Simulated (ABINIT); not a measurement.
MoS2 in ABINIT: the effect of target pressure

MoS2:

```
CELL_PARAMETERS angstrom
3.22746 0.00000 0.00000
-1.61373 2.79507 0.00000
0.00000 0.00000 6.31247
ATOMIC_POSITIONS crystal
Mo 0.00000 0.00000 0.50000
S 0.66667 0.33333 0.74468
S 0.33333 0.66667 0.25532
```

Measurements of this composition are mostly on another form, of space group No. 194.

Alike in all runs:

- Program: ABINIT 10.8.3 (patched build)
- Task: relaxation of cell and atoms
- Functional: PBEsol
- Potentials or basis: JTH PAW PBE v2.0
- Cutoff: 544 eV
- k mesh: 9 × 9 × 4
- Occupations: fermi-dirac, width 0.05 eV
- Spin: no spin polarisation

Each run relaxes the cell or the atoms first.

One run gave: relaxed volume 13.89 Å³/atom. Which target pressure did it use?
A. 0 GPa
B. 10 GPa
C. 20 GPa

C.

```tsv
target pressure	relaxed volume (Å³/atom)
0 GPa	17.36
10 GPa	14.94
20 GPa	13.89
```

Caveats: the PAW data sets were made with another functional, which shifts forces and pressure a little; this functional lacks dispersion, which binds the layers, so the pressure and a relaxed spacing across them are unreliable; the volume moved by over 15 % (some runs).

Cost: 3 timed runs behind this (PBEsol cell relaxation; inputs of 3 atoms) took 8.5 to 8.7 min of wall time each, on one thread of Intel Xeon 6975P-C (Granite Rapids). Launch command: `abinit run.abi > log 2>&1`. The hosts were shared with other jobs.
